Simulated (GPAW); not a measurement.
Runs of GPAW 26.7.0 on Sn. Symmetry: I4_1/amd, No. 141, tetragonal system. Conventional cell: a = 5.880 Å, b = 5.880 Å, c = 3.199 Å, α = 90.00°, β = 90.00°, γ = 90.00°. Sn (site symmetry -4m2) is surrounded by 6 Sn at 3.05 to 3.20 Å. 

| task | level | potentials or basis | spin | cell | k mesh | cutoff (eV) | random start of the orbitals | maxiter | supercell | supercell k mesh | displacement | other keys | gap on the mesh (eV) | pressure (GPa) |
| --- | --- | --- | --- | --- | --- | --- | --- | --- | --- | --- | --- | --- | --- | --- |
| phonons | SOGGA | PAW data sets generated in the run's folder for this functional, pw | off | atoms relaxed | 9 × 9 × 9 | 510 | yes | 50 | 1 × 1 × 1 | 9 × 9 × 9 | 0.01 | several, not listed | none | -2.2 |
| band structure | SOGGA | PAW data sets generated in the run's folder for this functional, pw | SOC, no magnetisation | as given | 7 × 7 × 7 | 600 | - | 150 | - | - | - | - | - | (a) |
| band structure | LDA | the program's PAW data sets (release 1.2.1) made for this functional, pw | SOC, no magnetisation | as given | 7 × 7 × 7 | 600 | - | 150 | - | - | - | - | - | -3.3 |
| relaxation of cell and atoms | r2SCAN | GPAW PAW data sets (gpaw-data 1.2.1), pw | off | relaxed to 1 GPa | 7 × 7 × 7 | 600 | - | 150 | - | - | - | - | none | 0.9 |

Alike in all rows: smearing fermi-dirac 0.05 eV.

Problem. Estimate the missing entries.

Solution. (a) -2.0.

Caveats: spin-orbit coupling was added after a scalar SCF, so levels and gaps hold it while energy, forces, pressure and moments don't (some runs); this program's spin-orbit splittings come out too wide for heavy elements (some runs); the cutoff is short for stress and forces, so pressures can be off by a GPa or more (some runs); the real-space grid changes only in steps as the cell moves (some runs); the PAW data sets were made with another functional, which shifts forces and pressure a little (some runs).

A k mesh can miss the band edges, and rows without SOC leave out spin-orbit coupling on Sn.

A gap of «none» marks a metal or a gap under the smearing width.

Wall time of the runs: LDA band structure (2 atoms), 71 s; SOGGA band structure (2 atoms), 75 s; SOGGA phonon run, 5 min; r2SCAN cell relaxation (2 atoms), 14 min. They ran on one thread of Arm Neoverse V2 or Intel Xeon at 2.8 GHz (Skylake/Cascade Lake). Each time covers all that its run computed. The hosts were shared with other jobs, which can slow a run.
